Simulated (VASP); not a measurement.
Crystal: Li2FeS2.

```
CELL_PARAMETERS angstrom
3.80559 0.00000 0.00000
-1.90279 3.29573 0.00000
0.00000 0.00000 6.08492
ATOMIC_POSITIONS crystal
Fe 0.00000 0.00000 0.00000
S 0.66667 0.33333 0.22407
S 0.33333 0.66667 0.77593
Li 0.66667 0.33333 0.64084
Li 0.33333 0.66667 0.35916
```

The cell comes from a database or a generator and needn't be the stable form of this composition.

```yaml
Program: VASP 6.6.1
Task: relaxation of cell and atoms
Functional: revPBE
Dispersion: D3(BJ)
Potentials_or_basis: VASP PAW PBE potentials, release 64 (Fe, S, Li_sv)
Cutoff: 600 eV
k_mesh: 6 × 6 × 4
Occupations: fermi-dirac, width 0.05 eV
Spin: collinear spin, ferromagnetic start
Starting_moments: "[3.0, 0.0, 0.0, 0.0, 0.0] μB"
```

At the start: pressure -4.5 GPa; volume 15.26 Å³/atom.

**Question.** Where does the relaxation end?

**Answer.** Over 13 steps the energy falls by 18.7 meV/atom and the volume is 14.09 Å³/atom (-7.7 %); space group P-3m1 (No. 164, to 0.05 Å); moment 4.00 μB per cell.

Step by step:
| step | energy change (eV) | largest force (eV/Å) | pressure (GPa) | volume (Å³) |
| --- | --- | --- | --- | --- |
| 1 | 0.0000 | 0.0714 | -4.54 | 76.32 |
| 2 | -0.0827 | 0.1636 | -0.82 | 71.64 |
| 3 | -0.0852 | 0.1843 | 0.01 | 70.77 |
| 4 | -0.0852 | 0.1867 | 0.16 | 70.66 |
| 5 | -0.0897 | 0.1083 | 0.12 | 70.53 |
| 6 | -0.0918 | 0.0589 | 0.13 | 70.35 |
| 7 | -0.0918 | 0.0621 | 0.12 | 70.36 |
| 8 | -0.0924 | 0.0439 | -0.01 | 70.49 |
| 9 | -0.0926 | 0.0132 | -0.42 | 70.87 |
| 10 | -0.0928 | 0.0112 | -0.24 | 70.70 |
| 11 | -0.0932 | 0.0136 | -0.02 | 70.50 |
| 12 | -0.0932 | 0.0174 | 0.02 | 70.46 |
| 13 | -0.0933 | 0.0068 | 0.00 | 70.46 |

Final structure:
```
Fe S Li
1.0
     3.70201    0.00000    0.00000
    -1.85100    3.20603    0.00000
     0.00000    0.00000    5.93678
Fe S Li
1 2 2
Direct
  0.00000 0.00000 0.00000
  0.66667 0.33333 0.22759
  0.33333 0.66667 0.77241
  0.66667 0.33333 0.63461
  0.33333 0.66667 0.36539
```

Caveat: the cutoff is under 1.25 times the usual one of these potentials, so pressure, stress and relaxed cells hold a basis-set (Pulay) error; the PAW data sets were made with another functional, which shifts forces and pressure a little; a cell with one magnetic atom can't hold antiferromagnetic order, which such compounds often take; pairwise dispersion overbinds metals, which lowers pressure and volume.

Run time: the revPBE+D3(BJ) cell relaxation behind this (5 atoms in its input) took 20 min of wall time on one MPI rank of Intel Xeon Platinum 8488C (Sapphire Rapids). Command: `mpirun -np 1 vasp_std > vasp.out`. The host was shared with other jobs.
